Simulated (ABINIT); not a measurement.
Input of an ABINIT 10.8.3 (patched build) run:

run.abi

```
# Datasets: one volume each
ndtset 7
scalecart1 3*0.9795861087
scalecart2 3*0.9864848297
scalecart3 3*0.9932883884
scalecart4 3*1.0000000000
scalecart5 3*1.0066227096
scalecart6 3*1.0131594038
scalecart7 3*1.0196128224

# Pseudopotentials
pp_dirpath "./"
pseudos "Fe.GGA_PBE-JTH.xml, O.GGA_PBE-JTH.xml"

# Structure
acell 3*1.0 Angstrom
rprim
     1.4958539147     0.8636316603     4.9211385085
    -1.4958539147     0.8636316603     4.9211385085
     0.0000000000    -1.7272633207     4.9211385085
ntypat 2
znucl 26 8
natom 3
typat 1 2 2
xred
     0.5000000000     0.5000000000     0.5000000000
     0.2320840000     0.2320840000     0.2320840000
     0.7679160000     0.7679160000     0.7679160000

# Plane-wave basis
ecut 707.496042 eV
pawecutdg 48.0
pawxcdev 0

# k points
kptopt 1
ngkpt 10 10 10
nshiftk 1
shiftk 0.0 0.0 0.0

# Exchange and correlation
ixc 11

# Bands and occupations
nband 19
occopt 3
tsmear 0.05 eV

# Spin
nsppol 2
spinat
     0.0000000000     0.0000000000     3.0000000000
     0.0000000000     0.0000000000     0.0000000000
     0.0000000000     0.0000000000     0.0000000000

# SCF cycle
nstep 100
tolvrs 1.0e-9

# Output
iomode 3
prtwf 0
prtden 0
prteig 0
prtebands 0
enunit 1
```

Potentials or basis: JTH PAW PBE v2.0.

Launch:

```bash
$ mpirun --bind-to none -np 4 abinit run.abi > log 2>&1
```

**Question.** What does it give for the equilibrium volume?

**Answer.** Outside the volumes run.

Energy against volume, from the lowest point:
```
volume (Å³/atom)  energy (meV/atom)
          11.952               0.00
          12.206              21.56
          12.461              46.95
          12.715              75.73
          12.969             107.44
          13.224             141.69
          13.478             178.07
```

Time and hardware: the PBE equation of state behind this (3 atoms in its input) lasted 43 min of wall time on 4 MPI ranks of Intel Xeon Platinum 8488C (Sapphire Rapids). The host was shared with other jobs.
